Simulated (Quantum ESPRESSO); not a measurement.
PbS, 2 atoms in the cell. Symmetry: P-6m2, No. 187, hexagonal system. Conventional cell: a = 4.090 Å, b = 4.090 Å, c = 3.788 Å, α = 90.00°, β = 90.00°, γ = 120.00°. Pb (site symmetry -6m2) is surrounded by 6 S at 3.03 Å. S (site symmetry -6m2) is surrounded by 6 Pb at 3.03 Å. Measurements of this composition are mostly on another form, of space group No. 225.

* Program: Quantum ESPRESSO 7.5
* Task: single point
* Functional: HSE06
* Potentials or basis: SG15 PBE 1.2
* Cutoff: 762 eV
* Density cutoff: 3048 eV
* k mesh: 5 × 5 × 4
* Occupations: fermi-dirac, width 0.05 eV
* Spin: no spin polarisation
* q mesh for exact exchange: 5 × 5 × 4
* Cutoff for exact exchange: 1523.84 eV
* Mixing beta: 0.5
* Most SCF iterations: 120
* SCF threshold: 1e-07 Ry

Potentials or basis: SG15 PBE 1.2.

Run with:

```bash
$ OMP_NUM_THREADS=1 mpirun -n 2 pw.x -nk 2 -in pw.in > pw.out
```

Hardware: 2 MPI ranks on Arm Neoverse V2, with other jobs on the host.

Problem. How long does it take, and how much memory?

Solution. Run time: 7.8 min on 2 MPI ranks on Arm Neoverse V2 (shared host), peak memory 1 GiB a rank. Counts: scf iterations 13, k pools 2, bands 15, k points 15, g dense 20951.
